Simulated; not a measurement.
# YbNi2 (Fd-3m): further runs

The runs below take YbNi2 through relaxation of cell and atoms, with r2SCAN.

Program: an electronic-structure code. These are calculated values, not measurements. Logs are shortened: lines on timing, memory, paths and dates and some standing lists are left out, and cuts for length are marked.

## (1) Starting point

Symmetry: Fd-3m, No. 227, cubic system. The conventional cell has a = 7.099 Å, b = 7.099 Å, c = 7.099 Å, α = 90.00°, β = 90.00°, γ = 90.00°. Yb (site symmetry -43m) is surrounded by 12 Ni at 2.94 Å and 4 Yb at 3.07 Å. Ni (site symmetry -3m) is surrounded by 6 Ni at 2.51 Å.

## (2) Relaxation of cell and atoms, r2SCAN, collinear spin, ferromagnetic start

Contents of input.yaml:

```yaml
crystal:
  lattice:
    - [0.0, 3.5495, 3.5495]
    - [3.5495, 0.0, 3.5495]
    - [3.5495, 3.5495, 0.0]
  atoms:
    - { symbol: Yb, position: [0.75, 0.75, 0.75], spin: 1.0 }
    - { symbol: Yb, position: [0.5, 0.5, 0.5], spin: 1.0 }
    - { symbol: Ni, position: [0.125, 0.625, 0.125], spin: 1.0 }
    - { symbol: Ni, position: [0.125, 0.125, 0.625], spin: 1.0 }
    - { symbol: Ni, position: [0.625, 0.125, 0.125], spin: 1.0 }
    - { symbol: Ni, position: [0.125, 0.125, 0.125], spin: 1.0 }
hamiltonian:
  xc: r2scan
  pseudopotentials: { kind: paw }
magnetization:
  spin_polarized: true
kpoints:
  mp_grid: { grid: [7, 7, 7] }
scf:
  occupations: { method: fermi_dirac, width: 0.05 }
output:
  forces: true
  stress: true
  eigenvalues: true
relax:
  f_tol: 0.01
  max_steps: 40
  cell: { stress_tol: 0.05 }
```

Potentials or basis: built-in PAW.

Run with:

```bash
$ dft run input.yaml --threads 2 --pin off --max-ram 5632MiB --backend cpu --events-out ev --progress --plain --runs-dir out
```

Log:

```text
Warning: where an SCF of this run starts from atoms to list the orders of its open shells, Yb (sites 0, 1, from 0) starts with 0.44 μB on its 4f shell and 0.44 μB on its 5d shell, in the place of the 1.00 μB that the deck gives it: its open shells can hold no more by Hund's first rule. To start from spheres of the given moment, type scf.initial_density.shell_occupations: []
Warning: RAYON_NUM_THREADS=2 ignored (pool sized by the plan → 2); use --threads N
Engine: dft, x86_64-unknown-linux-gnu
Pseudopotentials: kind: paw
Pseudopotential: Yb, paw, valence charge 24, recommended cutoff 500 eV (meta_gga), Yb.paw
Pseudopotential: Ni, paw, valence charge 18, recommended cutoff 500 eV (meta_gga), Ni.paw
Functional definition: r2SCAN
  parameter k0 = 0.174
  parameter k1 = 0.065
  parameter a1 = 4.9479
  exchange = r2scan_x(k0 = k0, k1 = k1, a1 = a1)
  correlation = r2scan_c
Crystal: 6 atoms, lattice volume = 89.440 Å³
Basis set: ecut = 500 eV, 2229 PW (Γ), exchange–correlation on 160×160×160 points (64 copies of the dense FFT grid, shifted against one another)
Bands: 76, of which v1, the nominal top of the filled ones, is band 60 counted from 1 (59 counted from 0)
Symmetry: 48 space group operations
Space group: Fd-3m (ITA 227), of the structure as read, at distance tolerance 4.5e-5 Å
Magnetic group: BNS 227.128 (UNI 1630), of the structure as read, at distance tolerance 4.5e-5 Å
k-points: 20 of 343
Non-local potential: Yb, projectors of the file, l = 0: 3, l = 1: 2, l = 2: 2, l = 3: 3
Non-local potential: Ni, projectors of the file, l = 0: 3, l = 1: 2, l = 2: 3, l = 3: 1
PAW form: soft (Blöchl's): semilocal exchange-correlation on the pseudo side does not see the compensation charge
PAW frozen core: Yb, regenerated for the run's functional (the file was generated under x = pbe(κ = 0.804, μ = 0.2195149727645171), c = pbe(β = 0.06672455060314922))
PAW frozen core: Ni, regenerated for the run's functional (the file was generated under x = pbe(κ = 0.804, μ = 0.2195149727645171), c = pbe(β = 0.06672455060314922))
PAW one-centre angular grid: Yb, 2702 points (default); XC on 160 Gauss nodes
PAW one-centre angular grid: Ni, 590 points (default); XC on 160 Gauss nodes
Initial density: superposition of atomic densities (chi_scale 0.1, normalization cell)
Starting moments: Σ|m| = 6 μB on 6 of 6 sites
Initial wavefunctions: pseudopotential atomic-orbital guess
Functional: x = r2scan, c = r2scan; τ floored in thin density (d = 2e-4 eV/Å³)
iter 1 solved again at ethr=1.29e-3 eV; its pass at ethr=3.10e-3 eV (dr2=1.55e0 eV) is discarded
SCF iter   1: F=—  HF=-50990.340170 eV  |F-HF|=—  |Δ(HF+E_count)|=         —  Δρ=3.89e-2 (↑3.89e-2 ↓2.57e-2)  dr2=1.71e0  dr2_τ=3.43e-2  dr2_m=4.68e-1  M=3.097 μB ∫|m|=3.730 μB  β_m=0.65  ethr=1.29e-3  ⟨swp⟩=4.0  Hψ=19460  notcnv=0
Mixer restart at iter 1: flushing history
preconditioner: auto → Kerker (q_TF=auto, 2.865 Å⁻¹)  [metal: Δε(μ)=0.015 eV  Ē_g=10.006 eV  σ=0.050 eV  W_gap=0.07  n_scr=26 (ndim 8)  ℏωp=36.0 eV  f_vac=0.000  D(μ)=13.95/eV (n_scr^D=258)]
spin=Collinear: Kerker preconditioning applied to the charge; magnetization (m = ρ↑ − ρ↓) channel mixes plain (no charge-response kernel on spin).
SCF iter   2: F=—  HF=-50990.780970 eV  |F-HF|=—  |Δ(HF+E_count)|=   4.41e-1  Δρ=2.72e-2 (↑1.87e-2 ↓2.72e-2)  dr2=1.80e0  dr2_τ=3.66e-3  dr2_m=1.50e-1  M=2.558 μB ∫|m|=3.692 μB  β_m=0.73  ethr=1.29e-3  ⟨swp⟩=4.0  Hψ=6317  notcnv=0  defer=203  κ⁻¹=1.0e0(r=1)
SCF iter   3: F=—  HF=-50991.787797 eV  |F-HF|=—  |Δ(HF+E_count)|=    1.01e0  Δρ=2.61e-2 (↑1.49e-2 ↓2.61e-2)  dr2=1.95e0  dr2_τ=2.50e-3  dr2_m=8.14e-2  M=2.311 μB ∫|m|=3.720 μB  β_m=0.82  ethr=1.29e-3  ⟨swp⟩=2.1  Hψ=5939  notcnv=0  defer=256  κ⁻¹=1.5e-2(r=2)
SCF iter   4: F=—  HF=-50992.561413 eV  |F-HF|=—  |Δ(HF+E_count)|=   7.74e-1  Δρ=2.25e-2 (↑1.35e-2 ↓2.25e-2)  dr2=1.84e0  dr2_τ=1.82e-3  dr2_m=3.63e-2  M=2.189 μB ∫|m|=3.752 μB  β_m=1.00  ethr=1.29e-3  ⟨swp⟩=2.2  Hψ=3371  notcnv=0  defer=259  κ⁻¹=5.2e-3(r=3)
SCF iter   5: F=—  HF=-50994.495751 eV  |F-HF|=—  |Δ(HF+E_count)|=    1.93e0  Δρ=1.70e-2 (↑1.70e-2 ↓9.25e-3)  dr2=4.43e-1  dr2_τ=9.66e-4  dr2_m=9.37e-2  M=1.947 μB ∫|m|=3.440 μB  β_m=0.62  ethr=1.29e-3  ⟨swp⟩=3.4  Hψ=5606  notcnv=0  defer=271  κ⁻¹=1.5e-3(r=4)
SCF iter   6: F=—  HF=-50994.560624 eV  |F-HF|=—  |Δ(HF+E_count)|=   6.49e-2  Δρ=1.11e-2 (↑1.11e-2 ↓8.74e-3)  dr2=1.81e-1  dr2_τ=1.02e-3  dr2_m=4.93e-2  M=1.473 μB ∫|m|=3.069 μB  β_m=0.59  ethr=3.69e-4  ⟨swp⟩=3.8  Hψ=5750  notcnv=0  defer=278  κ⁻¹=1.4e-3(r=5)
SCF iter   7: F=—  HF=-50993.993305 eV  |F-HF|=—  |Δ(HF+E_count)|=         —  Δρ=2.10e-2 (↑9.27e-3 ↓2.10e-2)  dr2=2.59e-1  dr2_τ=1.80e-3  dr2_m=1.09e-1  M=0.949 μB ∫|m|=1.958 μB  β_m=1.00  ethr=1.51e-4  ⟨swp⟩=4.1  Hψ=6438  notcnv=0  defer=287
[... 137 lines left out ...]
Free energy (F): -50994.769158 eV
Harris-Foulkes:  -50994.769158 eV  (|F-HF|=2.18e-11)
Internal energy: -50994.682798 eV  (E = F + TS)
E sigma→0 (E₀):  -50994.725978 eV
Entropy (-TS):   -0.086360 eV (-14.393 meV/atom)
Fermi energy:    17.783709 eV
--- Per-component energies (eV) ---
  E_band       = -904.611720
  E_kinetic    = 1868.320925
  E_local      = -24363.339935  (includes V_loc(G=0)·N_el)
  E_nonlocal   = 3618.714573
  E_hartree    = 10416.139615
  E_xc         = -646.713526
  E_vxc        = -941.449490  (∫ρ·V_xc dr)
  E_paw        = -21290.090500  (= ΣΔE_a)
  E_vpaw       = -1983.507031  (= ΣTr[D̂ρ^β])
  E_aug_tail   = 0.000911  (compensation charges beyond the density's cutoff)
  E_vtau       = 64.369314  (kinetic-family band-sum trace: ∫τ·v_τ [+ j·A + Jᵃ·Aᵃ] dr)
  E_ewald      = -20598.213000
  E_core_change = 0.498138  (= ΣΔE_core)
  E_smearing   = -0.086360  (= −TS)
  E_closure    = -0.000000  (closes the sum)
  Σ components = -50994.769158   (vs F -50994.769158, Δ=0.00e0)
--- Forces (eV/Å), atoms counted from 1 ---
  atom   1  Yb     0.00000000     0.00000000    -0.00000000
  atom   2  Yb    -0.00000000    -0.00000000     0.00000000
  atom   3  Ni    -0.00000000     0.00000000    -0.00000000
  atom   4  Ni    -0.00000000     0.00000000     0.00000000
  atom   5  Ni    -0.00000000     0.00000000    -0.00000000
  atom   6  Ni    -0.00000000    -0.00000000     0.00000000
  max |Σ_I F_I| component: 1.88e-18 eV/Å
--- Stress (GPa, compression-positive) ---
       -0.011153       0.000000      -0.000000
        0.000000      -0.011153       0.000000
        0.000000      -0.000000      -0.011153
  P = ⅓ Tr σ = -0.0112 GPa (-0.112 kbar)
--- Band table (eV; the first three rows and the last of 40) ---
  k-point 0 ↑: bands = ["-88.9995", "-88.9769", "-88.9769", "-88.9769", "-48.0962", "-47.9631", "-47.9631", "-47.9631", "-47.8833", "-47.8833", "-47.8482", "-47.8482", "-47.8482", "-47.8192", "-47.8192", "-47.8192", "-35.1362", "-35.0034", "-7.0179", "-7.0179", "-7.0179", "-6.5208", "-6.5208", "-6.5208", "9.9185", "13.8211", "14.1033", "14.1033", "14.1033", "15.0589", "15.0589", "15.1694", "15.1694", "15.1694", "16.5854", "16.5854", "16.5854", "16.6239", "16.6239", "16.6239", "16.7145", "16.7145", "17.0369", "17.1114", "17.1555", "17.1555", "17.1555", "17.1988", "17.1988", "17.1988", "17.2722", "17.2722", "17.2722", "17.3838", "17.3838", "17.3838", "17.6000", "17.6000", "17.6000", "17.6367", "17.6367", "18.2820", "18.2820", "18.2820", "18.6807", "20.5563", "20.5563", "20.5563", "25.4891", "25.9125", "25.9125", "26.5781", "26.5781", "26.5781", "29.2608", "29.2608"]
  k-point 1 ↑: bands = ["-88.9986", "-88.9777", "-88.9769", "-88.9769", "-48.0903", "-47.9645", "-47.9612", "-47.9612", "-47.8819", "-47.8819", "-47.8528", "-47.8488", "-47.8488", "-47.8219", "-47.8219", "-47.8192", "-35.1313", "-35.0083", "-7.0304", "-7.0304", "-7.0197", "-6.5245", "-6.5076", "-6.5076", "10.1694", "13.8702", "14.1363", "14.1363", "14.1497", "15.0512", "15.0832", "15.0832", "15.1907", "15.1907", "16.4463", "16.4706", "16.4706", "16.5405", "16.5405", "16.5976", "16.6637", "16.6637", "16.9907", "17.0352", "17.0922", "17.0922", "17.1719", "17.1719", "17.1817", "17.1833", "17.2026", "17.2026", "17.2735", "17.3056", "17.3056", "17.3183", "17.3183", "17.3794", "17.6001", "17.7198", "18.1702", "18.1702", "18.3544", "18.6455", "18.6455", "20.5380", "20.5380", "21.3300", "25.7021", "25.7021", "25.8989", "26.5457", "26.6527", "26.6527", "27.8572", "28.1425"]
  k-point 2 ↑: bands = ["-88.9965", "-88.9799", "-88.9769", "-88.9769", "-48.0757", "-47.9688", "-47.9570", "-47.9570", "-47.8778", "-47.8778", "-47.8635", "-47.8510", "-47.8510", "-47.8282", "-47.8282", "-47.8192", "-35.1185", "-35.0211", "-7.0561", "-7.0561", "-7.0296", "-6.5261", "-6.4802", "-6.4802", "10.8704", "13.7930", "14.2243", "14.2243", "14.3792", "14.7460", "15.1407", "15.1407", "15.2942", "15.2942", "16.0185", "16.1702", "16.1702", "16.1963", "16.2132", "16.2132", "16.5450", "16.6285", "16.6285", "16.8725", "16.8725", "17.0107", "17.1356", "17.1357", "17.1357", "17.2203", "17.2203", "17.2337", "17.2383", "17.2810", "17.2868", "17.2868", "17.2999", "17.2999", "17.3649", "17.6001", "18.4648", "18.8524", "18.8524", "19.1335", "19.1335", "20.4962", "20.4962", "21.9377", "25.2051", "25.2051", "25.5191", "26.6983", "26.9085", "26.9085", "27.1223", "27.1223"]
  k-point 19 ↓: bands = ["-88.5631", "-88.5599", "-88.5499", "-88.5499", "-47.5607", "-47.5396", "-47.4974", "-47.4943", "-47.4827", "-47.4763", "-47.4620", "-47.4604", "-47.4438", "-47.4414", "-47.4390", "-47.4278", "-34.9709", "-34.9523", "-7.1182", "-7.0884", "-6.7852", "-6.6709", "-6.3482", "-6.3263", "12.7458", "13.2195", "14.1781", "14.5409", "14.9880", "15.1456", "15.3471", "15.3637", "15.5348", "15.5671", "15.6830", "15.8157", "15.9510", "15.9911", "16.2234", "16.2919", "16.5531", "16.6470", "16.7053", "16.7696", "17.1732", "17.2609", "17.3598", "17.4009", "17.4372", "17.4637", "17.4932", "17.5007", "17.5055", "17.5108", "17.5178", "17.5265", "17.6089", "17.6219", "17.6444", "17.6667", "17.8214", "18.3258", "19.9487", "20.4498", "20.7679", "20.8177", "21.9063", "21.9199", "23.2646", "23.7664", "24.2801", "24.6798", "27.3826", "27.4458", "28.1575", "29.0866"]
--- Relaxed structure (3 steps of the walk, 3 accepted, 1 SCFs on fresh bases) ---
  F+E_penalty+E_count = -50994.76915754 eV   max|allowed force component| = 1.067e-17 eV/Å   (the final SCF, on the basis selected at the relaxed cell)
  cell:  # Å, volume = 87.6863 Å³
    - [2.5476860164477946e-34, 3.5261480051235634, 3.5261480051235634]
    - [3.5261480051235634, 4.458450528783641e-34, 3.5261480051235634]
    - [3.5261480051235634, 3.5261480051235634, -6.369215041119487e-35]
  atoms:
    - { symbol: Yb, position: [0.7500000000000001, 0.7500000000000001, 0.7500000000000001] }
    - { symbol: Yb, position: [0.5, 0.5, 0.5] }
    - { symbol: Ni, position: [0.125, 0.6250000000000002, 0.125] }
    - { symbol: Ni, position: [0.125, 0.125, 0.6250000000000002] }
    - { symbol: Ni, position: [0.6250000000000002, 0.125, 0.125] }
    - { symbol: Ni, position: [0.125, 0.125, 0.125] }
```

Run time: 2.6 min. Hardware: 2 threads of Intel Xeon Platinum 8259CL at 2.50GHz (Skylake/Cascade Lake), shared host; peak memory 0.97 GiB.

What came out:

```
Free energy                            : -50994.7692 eV
Relaxed volume                         : 14.61 Å³/atom
Relaxed cell                           : a = 4.987 Å, b = 4.987 Å, c = 4.987 Å, α = 60.00°, β = 60.00°, γ = 60.00°
Space group after relaxing (to 0.05 Å) : Fd-3m (No. 227)
Energy gained by relaxing              : 2.2 meV/atom
Ionic steps                            : 4
Pressure after relaxing                : 0.0 GPa
Band gap on the k mesh                 : none (metal or under the smearing width)
Net moment                             : 1.22 μB per cell
Absolute moment                        : 1.80 μB per cell
Site moments                           : Yb +0.21; Ni +0.26 μB
```

The path:
| step | energy change (eV) | largest force (eV/Å) | volume (Å³) |
| --- | --- | --- | --- |
| 1 | 0.0000 | 0.0000 | 89.44 |
| 2 | -0.0139 | 0.0000 | 87.76 |
| 3 | -0.0140 | 0.0000 | 87.69 |
| 4 | -0.0129 | 0.0000 | 87.69 |

Final structure:
```
CELL_PARAMETERS angstrom
0.00000 3.52615 3.52615
3.52615 0.00000 3.52615
3.52615 3.52615 0.00000
ATOMIC_POSITIONS crystal
Yb 0.75000 0.75000 0.75000
Yb 0.50000 0.50000 0.50000
Ni 0.12500 0.62500 0.12500
Ni 0.12500 0.12500 0.62500
Ni 0.62500 0.12500 0.12500
Ni 0.12500 0.12500 0.12500
```

Caveat: the magnetic or orbital state may not be the lowest; the plane-wave basis is chosen anew once the cell has moved, so the energies of steps on either side of that aren't comparable; spin-orbit coupling is left out, which moves the levels of the heavy elements; without U or exact exchange the f levels are misplaced, which can close gaps and shift moments and volumes; the PAW data sets come from PBE, with cores solved anew for the run's functional, which leaves a small shift of forces and pressure. The state reached can hang on the start; a lower one may exist.

## (3) Relaxation of cell and atoms, r2SCAN, collinear spin, ferromagnetic start, target pressure 2 GPa, at which the enthalpy is minimised

Changes to input.yaml since step 2:

```diff
@@ -25,2 +25,6 @@
   eigenvalues: true
+  write_density: true
+  write_potential: true
+  elf: true
+  volumetric_format: npy
 relax:
@@ -28,2 +32,2 @@
   max_steps: 40
-  cell: { stress_tol: 0.05 }
+  cell: { stress_tol: 0.05, p_target: 2.0 }
```

Potentials or basis: built-in PAW.

Run with:

```bash
$ dft run input.yaml --threads 2 --pin off --max-ram 5632MiB --backend cpu --events-out ev --progress --plain --runs-dir out
```

Run time: 2.4 min. Hardware: 2 threads of Intel Xeon Platinum 8259CL at 2.50GHz (Skylake/Cascade Lake), shared host; peak memory 0.97 GiB.

The run converged. Its results:

| Quantity | Value |
| --- | --- |
| Free energy | -50994.7609 eV |
| Relaxed volume | 14.39 Å³/atom |
| Relaxed cell | a = 4.961 Å, b = 4.961 Å, c = 4.961 Å, α = 60.00°, β = 60.00°, γ = 60.00° |
| Space group after relaxing (to 0.05 Å) | Fd-3m (No. 227) |
| Energy change on relaxing (the enthalpy is what falls) | -0.8 meV/atom |
| Ionic steps | 3 |
| Pressure after relaxing | 2.0 GPa |
| Band gap on the k mesh | none (metal or under the smearing width) |
| Net moment | 1.20 μB per cell |
| Absolute moment | 1.75 μB per cell |
| Site moments | Yb +0.20; Ni +0.25 μB |

Step by step:
```csv
step,energy change (eV),largest force (eV/Å),volume (Å³)
1,0.0000,0.0000,89.44
2,-0.0066,0.0000,86.31
3,-0.0046,0.0000,86.31
```

Final structure:
```cif
data_structure
_symmetry_space_group_name_H-M 'P 1'
_symmetry_Int_Tables_number 1
_cell_length_a 4.9606
_cell_length_b 4.9606
_cell_length_c 4.9606
_cell_angle_alpha 60.000
_cell_angle_beta 60.000
_cell_angle_gamma 60.000
_cell_volume 86.31
loop_
_atom_site_label
_atom_site_type_symbol
_atom_site_fract_x
_atom_site_fract_y
_atom_site_fract_z
_atom_site_occupancy
Yb1 Yb 0.75000 0.75000 0.75000 1
Yb2 Yb 0.50000 0.50000 0.50000 1
Ni1 Ni 0.12500 0.62500 0.12500 1
Ni2 Ni 0.12500 0.12500 0.62500 1
Ni3 Ni 0.62500 0.12500 0.12500 1
Ni4 Ni 0.12500 0.12500 0.12500 1
```

Levels at points of the mesh, in eV from the Fermi level:
Spin up:
```csv
k point,band 59,band 60,band 61,band 62,band 63,band 64
"(0.00, 0.00, 0.00)",-0.17,-0.17,-0.17,0.50,0.50,0.50
```
Spin down:
```
           k point  band 57  band 58  band 59  band 60  band 61  band 62
(0.00, 0.00, 0.00)    -0.20    -0.20     0.41     0.41     0.41     0.42
```

Caveat: the magnetic or orbital state may not be the lowest; the plane-wave basis is chosen anew once the cell has moved, so the energies of steps on either side of that aren't comparable; spin-orbit coupling is left out, which moves the levels of the heavy elements; without U or exact exchange the f levels are misplaced, which can close gaps and shift moments and volumes; the PAW data sets come from PBE, with cores solved anew for the run's functional, which leaves a small shift of forces and pressure.

## (4) Relaxation of cell and atoms, r2SCAN, collinear spin, ferromagnetic start, target pressure 5 GPa, at which the enthalpy is minimised

Changes to input.yaml since step 3:

```diff
@@ -25,6 +25,2 @@
   eigenvalues: true
-  write_density: true
-  write_potential: true
-  elf: true
-  volumetric_format: npy
 relax:
@@ -32,2 +28,2 @@
   max_steps: 40
-  cell: { stress_tol: 0.05, p_target: 2.0 }
+  cell: { stress_tol: 0.05, p_target: 5.0 }
```

Run with:

```bash
$ dft run input.yaml --threads 2 --pin off --max-ram 5632MiB --backend cpu --events-out ev --progress --plain --runs-dir out
```

It took 4.3 min on 2 threads of Intel Xeon Platinum 8259CL at 2.50GHz (Skylake/Cascade Lake), shared host; peak memory 1.2 GiB.

Results (log left out):

- Free energy: -50994.7198 eV
- Relaxed volume: 14.07 Å³/atom
- Relaxed cell: a = 4.924 Å, b = 4.924 Å, c = 4.924 Å, α = 60.00°, β = 60.00°, γ = 60.00°
- Space group after relaxing (to 0.05 Å): Fd-3m (No. 227)
- Energy change on relaxing (the enthalpy is what falls): +6.1 meV/atom
- Ionic steps: 6
- Pressure after relaxing: 5.0 GPa
- Band gap on the k mesh: none (metal or under the smearing width)
- Net moment: 1.15 μB per cell
- Absolute moment: 1.68 μB per cell
- Site moments: Yb +0.20; Ni +0.24 μB

Step by step:
```
step  energy change (eV)  largest force (eV/Å)  volume (Å³)
   1              0.0000                0.0000        89.44
   2              0.0410                0.0000        84.17
   3              0.0319                0.0000        84.46
   4              0.0348                0.0000        84.46
   5              0.0364                0.0000        84.40
   6              0.0364                0.0000        84.40
```

Final structure:
```yaml
crystal:
  lattice:
    - [0.00000, 3.48160, 3.48160]
    - [3.48160, 0.00000, 3.48160]
    - [3.48160, 3.48160, 0.00000]
  atoms:
    - { symbol: Yb, position: [0.75000, 0.75000, 0.75000] }
    - { symbol: Yb, position: [0.50000, 0.50000, 0.50000] }
    - { symbol: Ni, position: [0.12500, 0.62500, 0.12500] }
    - { symbol: Ni, position: [0.12500, 0.12500, 0.62500] }
    - { symbol: Ni, position: [0.62500, 0.12500, 0.12500] }
    - { symbol: Ni, position: [0.12500, 0.12500, 0.12500] }
```

Levels at points of the mesh, in eV from the Fermi level:
Spin up:
```
           k point  band 58  band 59  band 60  band 61  band 62  band 63  band 64  band 65
(0.00, 0.00, 0.00)    -0.25    -0.15    -0.15    -0.15     0.50     0.50     0.50     0.91
```
Spin down:
```tsv
k point	band 56	band 57	band 58	band 59	band 60	band 61	band 62	band 63
(0.00, 0.00, 0.00)	-0.20	-0.20	-0.20	0.40	0.40	0.40	0.43	0.43
```

Caveat: the magnetic or orbital state may not be the lowest; the plane-wave basis is chosen anew once the cell has moved, so the energies of steps on either side of that aren't comparable; spin-orbit coupling is left out, which moves the levels of the heavy elements; without U or exact exchange the f levels are misplaced, which can close gaps and shift moments and volumes; the PAW data sets come from PBE, with cores solved anew for the run's functional, which leaves a small shift of forces and pressure. The state reached can hang on the start; a lower one may exist.

[end of part 1 of 2]
